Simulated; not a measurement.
Space group I4/m (No. 87). a = 6.479 Å, b = 6.479 Å, c = 4.276 Å, α = 90.00°, β = 90.00°, γ = 90.00°
| atom | site | symmetry | x | y | z |
| --- | --- | --- | --- | --- | --- |
| Bi | 2a | 4/m.. | 0.0000 | 0.0000 | 0.0000 |
| F | 8h | m.. | 0.7871 | 0.5981 | 0.5000 |
| F | 2b | 4/m.. | 0.0000 | 0.0000 | 0.5000 |

Equation of state of this BiF₅ structure (not necessarily the ground state), with shape and atoms relaxed at each volume where symmetry leaves them free. Method: DFT r2SCAN, scalar-relativistic, plane waves, PAW.

Settings: cutoff 500 eV, Γ-centred mesh 6×6×6 on the computed 6-atom cell, Gaussian smearing of 0.02 eV; no spin polarisation.

```csv
V (Å³/atom),E − E(largest V) (meV/atom),P (GPa),gap on mesh (eV)
14.060,1.23,1.15,2.77
14.509,-0.99,0.49,2.80
14.958,-1.66,0.03,2.83
15.407,-1.20,-0.41,2.85
15.855,0.00,-0.64,2.88
```

Task: Fit a third-order Birch–Murnaghan equation to E(V).

Result: V0 = 14.97 Å³/atom, B0 = 13 GPa, B0' = 11.2. B0' is unusual or poorly fixed by this range.

Spin-orbit coupling is left out, which matters for the bands of heavy elements. The cell holds chains, and where no dispersion correction was added their binding is poorly described.

Wall-clock times with 6 atoms in the input, where recorded: r2SCAN fixed-volume relaxation (4 runs), 50 to 60 s each; r2SCAN cell relaxation, 63 s. They ran on one thread (processor not recorded). This isn't a like-for-like benchmark. The program was a development build.
